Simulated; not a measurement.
Set up this calculation, as the native input.

- Task: single point
- Functional: PBE
- Potentials or basis: all-electron LAPW, scalar-relativistic
- Cutoff: 366 eV (chosen from the basis error)
- Basis error allowed: 0.001 eV/atom
- k mesh: 8 × 8 × 5
- Occupations: fermi-dirac, width 0.05 eV
- Spin: no spin polarisation

CdO:

```
Cd O
1.0
     3.64389    0.00000    0.00000
    -1.82195    3.15571    0.00000
     0.00000    0.00000    5.72849
Cd O
2 2
Direct
  0.33634 0.66832 0.00721
  0.67135 0.33559 0.50584
  0.32214 0.65185 0.38468
  0.65250 0.32506 0.88577
```

The cell comes from a database or a generator and needn't be the stable form of this composition.

The cell isn't the ideal one: atoms moved at random, drawn with an rms of 0.05 Å.

The input as run:

input.yaml

```yaml
crystal:
  lattice:
    - [3.6438946123, 0.0, 0.0]
    - [-1.8219473062, 3.155705303, 0.0]
    - [0.0, 0.0, 5.72849411]
  atoms:
    - { symbol: Cd, position: [0.336339, 0.668321, 1.007206] }
    - { symbol: Cd, position: [0.671353, 0.335589, 0.50584] }
    - { symbol: O, position: [0.322141, 0.651851, 0.384678] }
    - { symbol: O, position: [0.652501, 0.325061, 0.885771] }
kpoints:
  mp_grid: { grid: [8, 8, 5] }
scf:
  occupations: { method: fermi_dirac, width: 0.05 }
hamiltonian:
  xc: pbe
  pseudopotentials: { kind: all_electron, lapw: { basis_error: 0.001 } }
output:
  forces: true
  stress: true
  eigenvalues: true
  populations: true
```

Potentials or basis: all-electron LAPW, scalar-relativistic.

Command:

```bash
$ dft run input.yaml --threads 2 --pin off --max-ram 6144MiB --backend cpu --events-out ev --progress --plain --runs-dir out
```

It gave:

| Item | Value |
| --- | --- |
| Pressure | 3.0 GPa |
| Largest force | 0.454 eV/Å |
| Band gap on the k mesh | none (metal or under the smearing width) |
| Loewdin charges | Cd +1.39, +1.38; O -1.19 e |

Caveat: the atomic charges don't sum to the cell's charge.

It took 3 min on 2 threads of Arm Neoverse V1, on a shared host, peak memory 1.1 GiB.
